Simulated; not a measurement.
# NaCN: which structure is lowest, part 2 of 2

Which of 2 starting structures gives the lowest energy for NaCN? Each is relaxed alike.

DFT PBE, scalar-relativistic, plane waves, PAW. The steps go on from the part before.

### 7 A first look at the start (candidate B)

The input, input.yaml:

```yaml
crystal:
  lattice:
    - [-1.842826, 2.805212, 2.414866]
    - [1.842826, -2.805212, 2.414866]
    - [1.842826, 2.805212, -2.414866]
  atoms:
    - { symbol: Na, position: [0.011418, 0.011418, 0.0] }
    - { symbol: C, position: [0.616131, 0.116131, 0.5] }
    - { symbol: "N", position: [0.372451, 0.872451, 0.5] }
basis:
  ecutwfc: 420
kpoints:
  mp_grid: { grid: [6, 6, 6] }
hamiltonian:
  xc: pbe
scf:
  occupations: { method: gaussian, width: 0.1 }
  lower_state_search: "off"
output:
  forces: true
  stress: true
  eigenvalues: true
```

Command:

```console
dft run input.yaml --threads 1 --pin off --max-ram 2560MiB --backend cpu --events-out ev --progress --plain --runs-dir out
```

The log of the run (excerpt; [...] marks lines left out):

```text
[...]
SCF converged after 6 iterations
Free energy (F): -2121.891319 eV
[...]
E sigma→0 (E₀):  -2121.891319 eV
Fermi energy:    2.382028 eV
[...]
--- Forces (eV/Å), atoms counted from 1 ---
  atom   1  Na     0.00000000     0.00000000     0.06198161
  atom   2  C      0.00000000     0.00000000    -0.21941488
  atom   3  N      0.00000000     0.00000000     0.15745220
[...]
--- Stress (GPa, compression-positive) ---
       -0.107559       0.000000       0.000000
        0.000000       0.095580       0.000000
        0.000000       0.000000      -0.087884
  P = ⅓ Tr σ = -0.0333 GPa (-0.333 kbar)
--- Band table (eV; the first three rows and the last of 46) ---
  k-point 0: bands = ["-48.9277", "-20.8625", "-20.8440", "-20.8080", "-15.4924", "-3.3681", "-1.8132", "-1.3224", "-1.1089", "5.4484", "6.8423", "8.2798", "13.2015"]
[...]
```

Wall time 3 s (1 thread of Arm Neoverse V1, shared host); peak memory 0.31 GiB.

From the probe: pressure 0.0 GPa, largest force 0.22 eV/Å, gap on this mesh 5.24 eV. The gap decides the next run's mesh: 8×8×8 points and a smearing of 0.02 eV.

### 8 Relaxing cell and atoms (candidate B)

Changes to input.yaml since step 7:

```diff
@@ -12,3 +12,3 @@
 kpoints:
-  mp_grid: { grid: [6, 6, 6] }
+  mp_grid: { grid: [8, 8, 8] }
 hamiltonian:
@@ -16,4 +16,3 @@
 scf:
-  occupations: { method: gaussian, width: 0.1 }
-  lower_state_search: "off"
+  occupations: { method: gaussian, width: 0.02 }
 output:
@@ -22 +21,6 @@
   eigenvalues: true
+relax:
+  adjacent_minimum: "off"
+  f_tol: 0.01
+  max_steps: 80
+  cell: { stress_tol: 0.05 }
```

Command:

```console
dft run input.yaml --threads 1 --pin off --max-ram 2560MiB --backend cpu --events-out ev --progress --plain --runs-dir out
```

The log of the run:

```text
Warning: RAYON_NUM_THREADS=1 ignored (pool sized by the plan → 1); use --threads N
Engine: dft, aarch64-unknown-linux-gnu
Pseudopotentials: kind: paw
Pseudopotential: Na, paw, valence charge 9, recommended cutoff 420 eV (normal), Na.paw
Pseudopotential: C, paw, valence charge 4, recommended cutoff 420 eV (normal), C.paw
Pseudopotential: N, paw, valence charge 5, recommended cutoff 420 eV (normal), N.paw
Functional definition: PBE
  parameter kappa = 0.804
  parameter beta = 0.06672455060314922
  exchange = pbe_x(kappa = kappa, mu = beta*pi^2/3)
  correlation = pbe_c(beta = beta)
Crystal: 3 atoms, lattice volume = 49.935 Å³
Basis set: ecut = 420 eV, 959 PW (Γ), exchange–correlation on 60×60×60 points (8 copies of the dense FFT grid, shifted against one another)
Bands: 13, of which v1, the nominal top of the filled ones, is band 9 counted from 1 (8 counted from 0)
Symmetry: 4 space group operations
Space group: Imm2 (ITA 44), of the structure as read, at distance tolerance 3.7e-5 Å
k-points: 95 of 512 (time reversal used)
Non-local potential: Na, projectors of the file, l = 0: 3, l = 1: 2, l = 2: 1
Non-local potential: C, projectors of the file, l = 0: 2, l = 1: 2, l = 2: 1
Non-local potential: N, projectors of the file, l = 0: 2, l = 1: 2, l = 2: 1
PAW form: soft (Blöchl's): semilocal exchange-correlation on the pseudo side does not see the compensation charge
PAW one-centre angular grid: Na, 110 points (default); XC on 64 Gauss nodes
PAW one-centre angular grid: C, 110 points (default); XC on 64 Gauss nodes
PAW one-centre angular grid: N, 110 points (default); XC on 64 Gauss nodes
Initial density: superposition of atomic densities (neutral atoms: chi_scale 0, normalization atom), corrected by the library's trained network
Initial wavefunctions: pseudopotential atomic-orbital guess
Functional: x = pbe(κ = 0.804, μ = 0.2195149727645171), c = pbe(β = 0.06672455060314922)
SCF iter   1: F=—  HF=-2121.886568 eV  |F-HF|=—  |Δ(HF+E_count)|=         —  Δρ=2.30e-3  dr2=1.60e-3  ethr=1.77e-3  ⟨swp⟩=6.6  Hψ=6797  notcnv=0
preconditioner: auto → none  [insulator: Δε(μ)=5.231 eV  Ē_g=18.942 eV  σ=0.020 eV  W_gap=1.00  n_scr=14 (ndim 8)  ℏωp=21.0 eV  f_vac=0.072  D(μ)=0.00/eV (n_scr^D=0)  ε∞_Penn≈2.2]
SCF iter   2: F=—  HF=-2121.890329 eV  |F-HF|=—  |Δ(HF+E_count)|=   3.76e-3  Δρ=1.38e-3  dr2=8.10e-4  ethr=8.87e-6  ⟨swp⟩=3.1  Hψ=3281  notcnv=0
SCF iter   3: F=—  HF=-2121.891017 eV  |F-HF|=—  |Δ(HF+E_count)|=   6.89e-4  Δρ=8.97e-4  dr2=3.75e-4  ethr=4.50e-6  ⟨swp⟩=2.0  Hψ=2026  notcnv=0
SCF iter   4: F=—  HF=-2121.891332 eV  |F-HF|=—  |Δ(HF+E_count)|=   3.14e-4  Δρ=1.21e-4  dr2=3.94e-6  ethr=2.08e-6  ⟨swp⟩=2.0  Hψ=1614  notcnv=0
SCF iter   5: F=—  HF=-2121.891363 eV  |F-HF|=—  |Δ(HF+E_count)|=   3.19e-5  Δρ=4.26e-5  dr2=4.62e-7  ethr=2.19e-8  ⟨swp⟩=2.0  Hψ=1708  notcnv=0
SCF iter   6: F=-2121.891366 eV  HF=-2121.891366 eV  |F-HF|=2.54e-8  |Δ(HF+E_count)|=   2.06e-6  Δρ=8.93e-6  dr2=2.10e-8  ethr=5.56e-10  ⟨swp⟩=6.0  Hψ=5968  notcnv=0
SCF 1 converged in 6 iterations: F = -2121.891366 eV  dr2 = 2.10e-8
relax step   1: F+E_penalty+E_count = -2121.89136555 eV  Δ(F+E_penalty+E_count) = +0.000e0 eV  max|allowed force component| = 2.191e-1 eV/Å  Δτ_max = 0.0000 Å  P = -0.032 GPa  Ω = 49.935 Å³  (6 SCF iters, dr2 threshold 1.00e-7 eV, accepted)
Crystal: 3 atoms, lattice volume = 50.224 Å³
Basis set: ecut = 420 eV, 955 PW (Γ), exchange–correlation on 60×60×60 points (8 copies of the dense FFT grid, shifted against one another)
Initial density: handed on by an earlier stage of this run
Initial wavefunctions: those handed on with the density
iter 1 solved again at ethr=1.43e-5 eV; its pass at ethr=3.10e-3 eV (dr2=2.58e-3 eV) is discarded
SCF iter   1: F=—  HF=-2121.893639 eV  |F-HF|=—  |Δ(HF+E_count)|=         —  Δρ=3.08e-3  dr2=2.84e-3  ethr=1.43e-5  ⟨swp⟩=2.0  Hψ=8762  notcnv=0
preconditioner: auto → none  [insulator: Δε(μ)=5.264 eV  Ē_g=18.928 eV  σ=0.020 eV  W_gap=1.00  n_scr=14 (ndim 8)  ℏωp=21.0 eV  f_vac=0.070  D(μ)=0.00/eV (n_scr^D=0)  ε∞_Penn≈2.2]
SCF iter   2: F=—  HF=-2121.893409 eV  |F-HF|=—  |Δ(HF+E_count)|=   2.30e-4  Δρ=2.10e-3  dr2=2.07e-3  ethr=1.43e-5  ⟨swp⟩=2.0  Hψ=2088  notcnv=0
SCF iter   3: F=—  HF=-2121.893034 eV  |F-HF|=—  |Δ(HF+E_count)|=   3.75e-4  Δρ=9.93e-4  dr2=2.25e-4  ethr=1.15e-5  ⟨swp⟩=2.1  Hψ=1871  notcnv=0
SCF iter   4: F=—  HF=-2121.893010 eV  |F-HF|=—  |Δ(HF+E_count)|=   2.44e-5  Δρ=2.54e-4  dr2=1.16e-5  ethr=1.25e-6  ⟨swp⟩=2.0  Hψ=1996  notcnv=0
SCF iter   5: F=—  HF=-2121.893010 eV  |F-HF|=—  |Δ(HF+E_count)|=   9.68e-8  Δρ=5.58e-5  dr2=4.33e-7  ethr=6.42e-8  ⟨swp⟩=2.5  Hψ=1903  notcnv=0
SCF iter   6: F=-2121.893010 eV  HF=-2121.893010 eV  |F-HF|=3.13e-9  |Δ(HF+E_count)|=   1.83e-7  Δρ=5.08e-6  dr2=6.47e-9  ethr=1.67e-9  ⟨swp⟩=5.0  Hψ=5318  notcnv=0
SCF 2 converged in 6 iterations: F = -2121.893010 eV  dr2 = 6.47e-9
relax step   2: F+E_penalty+E_count = -2121.89301028 eV  Δ(F+E_penalty+E_count) = -1.645e-3 eV  max|allowed force component| = 2.592e-2 eV/Å  Δτ_max = 0.0145 Å  P = -0.014 GPa  Ω = 50.224 Å³  energy of the carried Pulay correction = -5.142e-4 eV  (6 SCF iters, dr2 threshold 3.00e-7 eV, accepted)
Crystal: 3 atoms, lattice volume = 50.165 Å³
iter 1 solved again at ethr=4.24e-6 eV; its pass at ethr=3.10e-3 eV (dr2=7.64e-4 eV) is discarded
SCF iter   1: F=—  HF=-2121.893488 eV  |F-HF|=—  |Δ(HF+E_count)|=         —  Δρ=1.51e-3  dr2=6.72e-4  ethr=4.24e-6  ⟨swp⟩=2.7  Hψ=8226  notcnv=0
preconditioner: auto → none  [insulator: Δε(μ)=5.263 eV  Ē_g=18.934 eV  σ=0.020 eV  W_gap=1.00  n_scr=14 (ndim 8)  ℏωp=21.0 eV  f_vac=0.069  D(μ)=0.00/eV (n_scr^D=0)  ε∞_Penn≈2.2]
SCF iter   2: F=—  HF=-2121.893434 eV  |F-HF|=—  |Δ(HF+E_count)|=   5.34e-5  Δρ=1.04e-3  dr2=5.12e-4  ethr=3.73e-6  ⟨swp⟩=2.0  Hψ=1934  notcnv=0
SCF iter   3: F=—  HF=-2121.893337 eV  |F-HF|=—  |Δ(HF+E_count)|=   9.75e-5  Δρ=4.81e-4  dr2=4.79e-5  ethr=2.84e-6  ⟨swp⟩=2.1  Hψ=1570  notcnv=0
SCF iter   4: F=—  HF=-2121.893335 eV  |F-HF|=—  |Δ(HF+E_count)|=   1.91e-6  Δρ=9.90e-5  dr2=1.74e-6  ethr=2.66e-7  ⟨swp⟩=2.3  Hψ=2018  notcnv=0
SCF iter   5: F=—  HF=-2121.893334 eV  |F-HF|=—  |Δ(HF+E_count)|=   6.46e-7  Δρ=2.29e-5  dr2=6.72e-8  ethr=9.67e-9  ⟨swp⟩=2.6  Hψ=1739  notcnv=0
SCF iter   6: F=-2121.893334 eV  HF=-2121.893334 eV  |F-HF|=4.31e-10  |Δ(HF+E_count)|=   4.27e-8  Δρ=2.28e-6  dr2=1.18e-9  ethr=2.33e-10  ⟨swp⟩=4.0  Hψ=3798  notcnv=0
SCF 3 converged in 6 iterations: F = -2121.893334 eV  dr2 = 1.18e-9
relax step   3: F+E_penalty+E_count = -2121.89333404 eV  Δ(F+E_penalty+E_count) = -3.238e-4 eV  max|allowed force component| = 7.443e-3 eV/Å  Δτ_max = 0.0077 Å  P = -0.001 GPa  Ω = 50.165 Å³  energy of the carried Pulay correction = -4.091e-4 eV  (6 SCF iters, dr2 threshold 4.20e-8 eV, accepted)
Initial wavefunctions: pseudopotential atomic-orbital guess (no wavefunctions were taken with the density)
iter 1 solved again at ethr=4.35e-7 eV; its pass at ethr=3.10e-3 eV (dr2=7.82e-5 eV) is discarded
SCF iter   1: F=—  HF=-2121.893521 eV  |F-HF|=—  |Δ(HF+E_count)|=         —  Δρ=1.29e-4  dr2=3.25e-7  ethr=4.35e-7  ⟨swp⟩=3.0  Hψ=9822  notcnv=0
preconditioner: auto → none  [insulator: Δε(μ)=5.262 eV  Ē_g=18.931 eV  σ=0.020 eV  W_gap=1.00  n_scr=14 (ndim 8)  ℏωp=21.0 eV  f_vac=0.069  D(μ)=0.00/eV (n_scr^D=0)  ε∞_Penn≈2.2]
SCF iter   2: F=—  HF=-2121.893721 eV  |F-HF|=—  |Δ(HF+E_count)|=   2.00e-4  Δρ=6.47e-5  dr2=9.16e-8  ethr=1.81e-9  ⟨swp⟩=2.1  Hψ=2010  notcnv=0
SCF iter   3: F=—  HF=-2121.893784 eV  |F-HF|=—  |Δ(HF+E_count)|=   6.34e-5  Δρ=1.59e-5  dr2=9.53e-8  ethr=5.09e-10  ⟨swp⟩=2.0  Hψ=1924  notcnv=0
SCF iter   4: F=—  HF=-2121.893785 eV  |F-HF|=—  |Δ(HF+E_count)|=   1.21e-6  Δρ=3.77e-6  dr2=6.60e-9  ethr=5.09e-10  ⟨swp⟩=2.0  Hψ=1710  notcnv=0
SCF iter   5: F=—  HF=-2121.893785 eV  |F-HF|=—  |Δ(HF+E_count)|=   4.68e-8  Δρ=7.81e-7  dr2=1.72e-10  ethr=3.67e-11  ⟨swp⟩=2.3  Hψ=1541  notcnv=0
SCF iter   6: F=—  HF=-2121.893785 eV  |F-HF|=—  |Δ(HF+E_count)|=  5.98e-10  Δρ=3.05e-7  dr2=3.08e-11  ethr=1.00e-12  ⟨swp⟩=6.1  Hψ=5374  notcnv=0
SCF iter   7: F=-2121.893785 eV  HF=-2121.893785 eV  |F-HF|=0.00e0  |Δ(HF+E_count)|=  3.00e-11  Δρ=1.35e-7  dr2=6.95e-12  ethr=1.00e-12  ⟨swp⟩=5.5  Hψ=4618  notcnv=0
SCF 4 converged in 7 iterations: F = -2121.893785 eV  dr2 = 6.95e-12
relax step   4: F+E_penalty+E_count = -2121.89378549 eV  Δ(F+E_penalty+E_count) = -4.514e-4 eV  max|allowed force component| = 7.002e-3 eV/Å  Δτ_max = 0.0000 Å  P = +0.015 GPa  Ω = 50.165 Å³  stress off target by 4.32e-2 GPa  SCF on the basis re-selected at this cell (its energy is not comparable with the rows above)  (7 SCF iters)
basis re-selected at this cell: Δ(F+E_penalty+E_count) = -4.514e-4 eV, ΔP = +0.016 GPa vs the last step (what re-selecting the basis moved, of the pressure what is left beyond the Pulay correction that the steps carried, after the strain that the cell walked since its last selection, with what the two solves' SCF thresholds leave and, on support functions, any second-order correction that the steps lacked; it is no measure of the basis error at this ecutwfc). This SCF's stress stands 4.32e-2 GPa from its target on what of the cell is left free (relax.cell.stress_tol is 5.00e-2 GPa) and its largest allowed force component is 7.00e-3 eV/Å (relax.f_tol is 1.00e-2 eV/Å): within both
SCF converged after 7 iterations
Free energy (F): -2121.893785 eV
Harris-Foulkes:  -2121.893785 eV  (|F-HF|=0.00e0)
Internal energy: -2121.893785 eV  (E = F + TS)
E sigma→0 (E₀):  -2121.893785 eV
Fermi energy:    2.360893 eV
--- Per-component energies (eV) ---
  E_band       = -270.360810
  E_kinetic    = 334.241817
  E_local      = -1770.510311  (includes V_loc(G=0)·N_el)
  E_nonlocal   = 191.004452
  E_hartree    = 611.288762
  E_xc         = -144.681235
  E_vxc        = -182.352228  (∫ρ·V_xc dr)
  E_paw        = -489.442913  (= ΣΔE_a)
  E_vpaw       = -65.322147  (= ΣTr[D̂ρ^β])
  E_aug_tail   = 0.000062  (compensation charges beyond the density's cutoff)
  E_ewald      = -853.794419
  E_smearing   = -0.000000  (= −TS)
  E_closure    = 0.000000  (closes the sum)
  Σ components = -2121.893785   (vs F -2121.893785, Δ=0.00e0)
--- Forces (eV/Å), atoms counted from 1 ---
  atom   1  Na    -0.00000000     0.00000000     0.00280599
  atom   2  C     -0.00000000     0.00000000     0.00419711
  atom   3  N      0.00000000    -0.00000000    -0.00700187
  max |Σ_I F_I| component: 1.24e-6 eV/Å
--- Stress (GPa, compression-positive) ---
       -0.026701       0.000000       0.000000
        0.000000       0.043196      -0.000000
        0.000000      -0.000000       0.028060
  P = ⅓ Tr σ = 0.0149 GPa (0.149 kbar)
--- Band table (eV; the first three rows and the last of 95) ---
  k-point 0: bands = ["-48.9728", "-20.9076", "-20.8865", "-20.8546", "-15.5276", "-3.4129", "-1.8243", "-1.3640", "-1.1217", "5.4051", "6.8779", "8.2537", "13.0749"]
  k-point 1: bands = ["-48.9726", "-20.9085", "-20.8864", "-20.8591", "-15.5065", "-3.4391", "-2.0074", "-1.3295", "-1.0406", "5.5474", "6.6799", "8.4432", "12.0661"]
  k-point 2: bands = ["-48.9722", "-20.9109", "-20.8861", "-20.8695", "-15.4550", "-3.5004", "-2.2730", "-1.4032", "-0.8746", "5.7066", "6.5164", "8.9311", "11.1391"]
  k-point 94: bands = ["-48.9723", "-20.9192", "-20.8960", "-20.8582", "-15.4110", "-4.0142", "-2.4245", "-1.4048", "-0.6858", "7.4786", "7.4821", "8.7961", "9.9107"]
--- Relaxed structure (3 steps of the walk, 3 accepted, 1 SCFs on fresh bases) ---
  F+E_penalty+E_count = -2121.89378549 eV   max|allowed force component| = 7.002e-3 eV/Å   (the final SCF, on the basis selected at the relaxed cell)
  cell:  # Å, volume = 50.1646 Å³
    - [-1.8295794277678168, 2.8091672787014272, 2.440104952582832]
    - [1.8295794277678168, -2.8091672787014272, 2.440104952582832]
    - [1.8295794277678168, 2.8091672787014272, -2.440104952582832]
  atoms:
    - { symbol: Na, position: [0.01600410272989378, 0.01600410272989378, 0.0] }
    - { symbol: C, position: [0.6124149003709493, 0.11241490037094927, 0.5] }
    - { symbol: N, position: [0.37158099689915686, 0.8715809968991568, 0.4999999999999999] }
```

Run time: 31 s. Hardware: 1 thread of Arm Neoverse V1, shared host; peak memory 0.37 GiB.

The steps of the relaxation:

| step | energy from step 1 (eV/cell) | largest force component (eV/Å) | pressure (GPa) | volume (Å³) |
| --- | --- | --- | --- | --- |
| 1 | 0.0000 | 0.2191 | -0.03 | 49.93 |
| 2 | -0.0016 | 0.0259 | -0.01 | 50.22 |
| 3 | -0.0020 | 0.0074 | 0.00 | 50.16 |
| 4 | -0.0024 | 0.0070 | 0.01 | 50.16 |

Step 1 is the start. Step 4 repeats the geometry before it on a plane-wave basis chosen anew for that cell, so its energy need not be comparable with the rows above.

Lengths and angles in the start's conventional setting:

|  | before | after | change |
| --- | --- | --- | --- |
| a (Å) | 3.686 | 3.659 | -0.7 % |
| b (Å) | 5.610 | 5.618 | +0.1 % |
| c (Å) | 4.830 | 4.880 | +1.0 % |
| volume (Å³/atom) | 16.64 | 16.72 | +0.5 % |
| shortest distance (Å) | 1.177 | 1.175 | -0.1 % |
| space group (0.01 Å) | Imm2 | Imm2 | same |

The run keeps the 4 symmetry operations of the start, so it could not have lowered the symmetry.

### 9 Results

This closing draws on all 2 parts.

Formation energies count from the elements, computed with the same settings in runs not shown here.

```
candidate                                                           start  space group at the end  atoms  volume (Å³/atom)  energy above the lowest (meV/atom)  gap on the mesh (eV)  formation energy (eV/atom)
        A  structure listed in a database for this formula (Pmmn, No. 59)                    Pmmn      6             16.61                                 0.0                  5.10                      -0.177
        B  structure listed in a database for this formula (Imm2, No. 44)                    Imm2      3             16.72                                 3.7                  5.26                      -0.174
```

In words: A (Pmmn) is lowest, 4 meV/atom under B. Other structures, not tried here, may lie lower. With -0.18 eV/atom the lowest lies under the elements, which doesn't yet make it stable against other compounds of them.

These are semilocal Kohn-Sham gaps, which aren't the measured quantity. Such gaps usually fall short of the measured ones.
